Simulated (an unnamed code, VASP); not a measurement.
## HgS, level by level in two programs

```
CELL_PARAMETERS angstrom
0.00000 2.92585 2.92585
2.92585 0.00000 2.92585
2.92585 2.92585 0.00000
ATOMIC_POSITIONS crystal
Hg 0.00000 0.00000 0.00000
S 0.75000 0.75000 0.75000
```

Measurements of this composition are mostly on another form, of space group No. 152.

Single points on this cell with VASP 6.6.1 and the unnamed code. Each row is one pair of runs. Alike in all rows: spin: off; k mesh: 8 × 8 × 8.

```csv
level,smearing,"VASP's potentials, cutoff","unnamed code's potentials, cutoff","gap on the k mesh at the Fermi level (eV), VASP","gap on the k mesh at the Fermi level (eV), the unnamed code","pressure (GPa), VASP","pressure (GPa), the unnamed code"
PBE,"fermi-dirac, width 0.05 eV","VASP PAW PBE potentials, release 64 (Hg, S), 520 eV","unnamed-code PAW, 420 eV",none,none,4.6,4.3
PBE,"fermi-dirac, width 0.05 eV","VASP PAW PBE potentials, release 64 (Hg, S), 520 eV","unnamed-code PAW large core, 420 eV",none,none,4.6,4.2
PBE,"fermi-dirac, width 0.05 eV","VASP PAW PBE potentials, release 64 (Hg, S), 520 eV","unnamed-code NC with PseudoDojo standard (PBE files), 898 eV",none,none,4.6,4.3
LDA,"gaussian, width 0.02 eV","VASP PAW LDA potentials, release 54 (Hg, S), 520 eV","unnamed-code PAW, 420 eV",none,none,-0.7,-1.3
PBE,"gaussian, width 0.011 eV","VASP PAW PBE potentials, release 64 (Hg, S), 520 eV","unnamed-code PAW, 420 eV",none,none,4.6,4.3
LDA,"gaussian, width 0.05 eV","VASP PAW LDA potentials, release 54 (Hg, S), 520 eV","unnamed-code PAW, 420 eV",none,none,-0.6,-1.3
LDA,"gaussian, width 0.1 eV","VASP PAW LDA potentials, release 64 (Hg, S), 520 eV","unnamed-code PAW, 420 eV",none,none,-0.8,-1.3
PBE,"gaussian, width 0.022 eV","VASP PAW PBE potentials, release 64 (Hg, S), 520 eV","unnamed-code PAW, 420 eV",none,none,4.6,4.3
```

Pressure (GPa): the two programs differ by at most 0.75.

A gap of «none» marks a metal or a gap that the smearing closes.

Caveats: this set keeps more shells in the core, which shifts pressures and gaps (unnamed code); the PAW data sets come from PBE, with cores solved anew for the run's functional, which leaves a small shift of forces and pressure (unnamed code).

Wall times: LDA single point in the unnamed code (3 runs), 0.94 to 1.1 s each on 2 threads; PBE single point in the unnamed code (5 runs), 1.3 to 2.5 s each on 1 to 2 threads. They ran on various AMD EPYC, Arm Neoverse and Intel Xeon processors. Each time covers all that its run computed. The hosts were shared with other jobs. The unnamed code was a development build.
